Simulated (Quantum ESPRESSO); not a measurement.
## LaP: zone-centre phonons under several settings

```
CELL_PARAMETERS angstrom
0.00000 3.01250 3.01250
3.01250 0.00000 3.01250
3.01250 3.01250 0.00000
ATOMIC_POSITIONS crystal
La 0.00000 0.00000 0.00000
P 0.50000 0.50000 0.50000
```

All runs used Quantum ESPRESSO 7.5; k mesh 8 × 8 × 8; given cell, atoms relaxed; no spin polarisation; occupations cold, width 0.2 eV.

```tsv
level	potentials	cutoff (eV)	pressure (GPa)	lowest optical mode without the field (cm⁻¹)
PBE	GBRV 1.5 PBE	612	1.0	136
PBE	JTH 2.0 PBE	707	?	?
PBE	SG15 PBE 1.2	952	1.0	137
PBE	SPMS 1.0 PBE	952	1.1	141
PBE	SSSP 1.3 efficiency PBE	748	1.2	137
PBE	unnamed-code NC SR PBE	1497	1.0	137
PBE	PseudoDojo 0.4.1 SR PBE standard	1497	1.0	137
```

Q: What stands in the row left open?

A: Pressure 1.2 GPa; lowest optical mode without the field 138 cm⁻¹.

Cost: 7 timed runs behind this (PBE phonon) took 2.3 to 5.4 min of wall time each (median 3.3 min), on 4 MPI ranks of Arm Neoverse V1. The hosts were shared with other jobs.
